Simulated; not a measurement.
The system is HgS.

```xyz
2
Lattice="0.0000 2.9259 2.9259 2.9259 0.0000 2.9259 2.9259 2.9259 0.0000" Properties=species:S:1:pos:R:3 pbc="T T T"
Hg    0.0000    0.0000    0.0000
S     4.3888    4.3888    4.3888
```

Measurements of this composition are mostly on another form, of space group No. 152.

| Property | Result |
| --- | --- |
| Program | unnamed code |
| Task | single point |
| Functional | PBE |
| Potentials or basis | all-electron LAPW, scalar-relativistic |
| Cutoff | 249 eV (chosen from the basis error) |
| Basis error allowed | 0.001 eV/atom |
| k mesh | 8 × 8 × 8 |
| Occupations | fermi-dirac, width 0.05 eV |
| Spin | no spin polarisation |

On this cell: pressure 4.3 GPa; largest force zero by symmetry; band gap on the k mesh none (metal or under the smearing width).

The same run follows on a disturbed copy (atoms moved at random, drawn with an rms of 0.05 Å):

```
Hg S
1.0
     0.00000    2.92585    2.92585
     2.92585    0.00000    2.92585
     2.92585    2.92585    0.00000
Hg S
1 1
Direct
  0.00555 0.99934 0.99133
  0.74504 0.74647 0.76036
```

Q: What changes?

A: The energy (extrapolated to zero smearing) moves by +3.3 meV/atom; pressure 4.4 GPa; largest force 0.190 eV/Å; band gap on the k mesh none (metal or under the smearing width).

Forces on the atoms (eV/Å):
```
Hg   0.143  0.054 -0.113
S   -0.143 -0.054  0.113
```

Stress tensor (GPa, compression positive):
```
 4.34 -0.68  0.36
-0.68  4.39  0.85
 0.36  0.85  4.36
```

Cost: of two timed runs behind this (PBE single point; inputs of 2 atoms), the shorter needed 15 s of wall time and the longer 2.1 min, on one thread of Arm Neoverse V2. Launch command: `dft run input.yaml --threads 1 --pin off --max-ram 3072MiB --backend cpu --events-out ev --progress --plain --runs-dir out`. The hosts were shared, so the times are rough. The program was a development build.
